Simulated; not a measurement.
# SnS: equation of state with PBE

Crystal: SnS.

```
Sn S
1.0
     2.07400   -5.74000    0.00000
     2.07400    5.74000    0.00000
     0.00000    0.00000    4.17700
Sn S
2 2
Cartesian
  2.0740 4.3624 3.1327
  2.0740 -4.3624 1.0442
  2.0740 1.7335 3.1327
  2.0740 -1.7335 1.0442
```

Measurements of this composition are mostly on another form, of space group No. 62.

```
Program             : unnamed code
Task                : equation of state
Functional          : PBE
Potentials or basis : built-in PAW
Cutoff              : 420 eV
Density cutoff      : 1680 eV
k mesh              : 7 × 7 × 7
Occupations         : fermi-dirac, width 0.05 eV
Spin                : no spin polarisation
```

```
Equilibrium volume                        : 24.24 Å³/atom
Bulk modulus at fixed shape and positions : 57 GPa
Pressure derivative of the bulk modulus   : 4.3
```

Energy against volume, from the lowest point:
```csv
volume (Å³/atom),energy (meV/atom)
23.371,5.84
23.869,0.95
24.366,0.00
24.863,2.59
25.360,8.34
25.858,16.94
26.355,28.09
```

All runs of the series together: 40 s on 2 threads of Intel(R) Xeon(R) Processor @ 2.70GHz (shared host).

Caveat: the cell was scaled at fixed shape and fractional positions, which overstates the stiffness of a crystal with free parameters, most of all of layers and chains; the cell was measured hot, at 905 K.
